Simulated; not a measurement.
Crystal: EuCd2P2.

```
Eu Cd P
1.0
     4.33973    0.00000    0.00000
    -2.16986    3.75832    0.00000
     0.00000    0.00000    7.13262
Eu Cd P
1 2 2
Direct
  0.00000 0.00000 0.00000
  0.33333 0.66667 0.63841
  0.66667 0.33333 0.36159
  0.33333 0.66667 0.24703
  0.66667 0.33333 0.75297
```

The cell is a database's computed one.

Base run:

| Property | Result |
| --- | --- |
| Program | unnamed code |
| Functional | PBEsol |
| Potentials or basis | built-in PAW |
| Cutoff | 420 eV (not typed: the program's choice for these potentials) |
| k mesh | 7 × 7 × 4 |
| Occupations | fermi-dirac, width 0.05 eV |
| Spin | collinear spin, ferromagnetic start |
| Starting moments | [7.0, 0.0, 0.0, 0.0, 0.0] μB |
| Hubbard terms | Eu f U = 6 eV |

Its results: band gap on the k mesh 0.34 eV, direct; pressure -2.1 GPa; net moment 7.00 μB per cell; site moments Eu +6.88; Cd -0.00; P -0.03 μB; largest force 0.095 eV/Å.

Question: The run is repeated on the same cell with these changes: hubbard terms from Eu f U = 6 eV to Eu f U = 1 eV. What comes out?

Answer: Band gap on the k mesh none (metal or under the smearing width); pressure -2.8 GPa; net moment 6.99 μB per cell; site moments Eu +6.80; Cd +0.00; P -0.02 μB; largest force 0.033 eV/Å.

Caveats: the magnetic or orbital state may not be the lowest; spin-orbit coupling is left out, which moves the levels of the heavy elements; a cell with one magnetic atom can't hold antiferromagnetic order, which such compounds often take; the PAW data sets come from PBE, with cores solved anew for the run's functional, which leaves a small shift of forces and pressure; the density of states is complete only up to the lowest level of the last band computed; odd divisions of the mesh miss points on the zone boundary, where band edges often lie, so the gap on the mesh can be too wide (some runs).

A k mesh can miss the band edges.

Time and hardware: of two timed runs behind this (inputs of 5 atoms), the shorter took 24 s of wall time and the longer 28 s, on 2 threads of Intel Xeon Platinum 8488C (Sapphire Rapids). Launch command: `dft run input.yaml --threads 2 --pin off --max-ram 5632MiB --backend cpu --events-out ev --progress --plain --runs-dir out`. The hosts were shared, and the program was a development build.
